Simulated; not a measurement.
The system is ScBe5.

```
CELL_PARAMETERS angstrom
4.53656 0.00000 0.00000
-2.26828 3.92878 0.00000
0.00000 0.00000 3.53031
ATOMIC_POSITIONS crystal
Sc 0.00000 0.00000 0.00000
Be 0.00000 0.50000 0.50000
Be 0.50000 0.50000 0.50000
Be 0.50000 0.00000 0.50000
Be 0.66667 0.33333 0.00000
Be 0.33333 0.66667 0.00000
```

The cell comes from a database or a generator and needn't be the stable form of this composition.

```yaml
Program: an electronic-structure code
Task: single point
Functional: PBE
Potentials_or_basis: built-in PAW
Cutoff: "420 eV (not typed: the program's choice for these potentials)"
k_mesh: 7 × 7 × 8
Occupations: fermi-dirac, width 0.05 eV
Spin: no spin polarisation
```

On this cell: pressure -1.1 GPa; largest force under 0.003 eV/Å; band gap on the k mesh none (metal or under the smearing width).

The same run follows on a disturbed copy (atoms moved at random, drawn with an rms of 0.05 Å):

```
Sc Be
1.0
     4.53656    0.00000    0.00000
    -2.26828    3.92878    0.00000
     0.00000    0.00000    3.53031
Sc Be
1 5
Cartesian
  -0.0806 -0.0245 0.0141
  -1.1468 1.9988 1.7688
  1.0594 1.9381 1.8110
  2.2254 -0.0624 1.7593
  2.2527 1.2968 0.0448
  -0.0013 2.5952 -0.0220
```

**Question.** What does the disturbed cell give?

**Answer.** The energy (extrapolated to zero smearing) moves by +13.2 meV/atom; pressure -0.7 GPa; largest force 0.680 eV/Å; band gap on the k mesh none (metal or under the smearing width).

Forces in eV/Å, atoms in the order of the input:
```
Sc   0.675  0.080  0.000
Be  -0.395 -0.449  0.068
Be   0.426 -0.114 -0.339
Be   0.028  0.523  0.139
Be  -0.307 -0.044 -0.248
Be  -0.427  0.004  0.380
```

Stress tensor (GPa, compression positive):
```
-0.73  0.34 -0.09
 0.34 -0.48  0.10
-0.09  0.10 -0.80
```

Run times: of two timed runs behind this (PBE single point; inputs of 6 atoms), the shorter took 1.1 s of wall time and the longer 9.2 s, on 2 threads of Intel Xeon Platinum 8488C (Sapphire Rapids). Launch command: `dft run input.yaml --threads 2 --pin off --max-ram 5120MiB --backend cpu --events-out ev --progress --plain --runs-dir out`. The hosts were shared, so the times are rough. The program was a development build.
